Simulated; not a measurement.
**Calculated quadrupolar parameters for ThSiO4**

The cell is an entry of the Crystallography Open Database (COD), its atoms then relaxed with PBE in this cell.

```
Th Si O
1.0
    -3.56640    3.56640    3.15940
     3.56640   -3.56640    3.15940
     3.56640    3.56640   -3.15940
Th Si O
2 2 8
Direct
  0.75000 0.25000 0.50000
  0.00000 0.00000 0.00000
  0.25000 0.75000 0.50000
  0.50000 0.50000 0.00000
  0.15648 0.33403 0.82245
  0.08403 0.76158 0.67755
  0.51158 0.33403 0.17755
  0.08403 0.40648 0.32245
  0.59352 0.91597 0.67755
  0.66597 0.84352 0.17755
  0.23842 0.91597 0.32245
  0.66597 0.48842 0.82245
```

Sites (sets of like atoms) are named by element and the number of their first atom in this list.

The numbers come from a DFT calculation (PBE, plane waves and PAW, scalar-relativistic, 420 eV cutoff, Γ-centred 5×5×5 k-points, Fermi–Dirac smearing 0.02 eV).

Conventions: |V_zz| ≥ |V_yy| ≥ |V_xx|, η = (V_xx − V_yy)/V_zz, C_Q = eQV_zz/h. Directions are in the Cartesian axes of the cell vectors above, for the atom listed; none is given where the gradient is under 0.02 or η is above 0.95.

Task: Which values are expected at the nuclei?

Result: 

```csv
site,first atom,first shell,V_zz (10²¹ V/m²),η,"direction of V_zz (x, y, z)"
Th,1,8 O at 2.36–2.46 Å,-9.86,0.00,0.00 0.00 1.00
Si,3,4 O at 1.64 Å,-1.77,0.00,0.00 0.00 1.00
O,5,1 Si at 1.64 Å; also 2 Th at 2.36–2.46 Å,5.07,0.20,0.00 0.71 0.70
```

An axis of threefold or higher order runs through Th and Si, so V_zz lies along it and η is zero. At O V_zz points along its bond to Si (within 5°).

Spin–orbit coupling is left out, which shifts gradients on Th by tens of per cent.

A run of the calculation behind this (12 atoms in its input) took 27 s on one thread of AMD EPYC 7R43 (Zen 3). The command was `dft run input.yaml --threads 1 --pin off --max-ram 3072MiB --backend cpu --events-out ev --progress --plain --runs-dir out`. The host was shared, so the time is rough. The program was a development build.
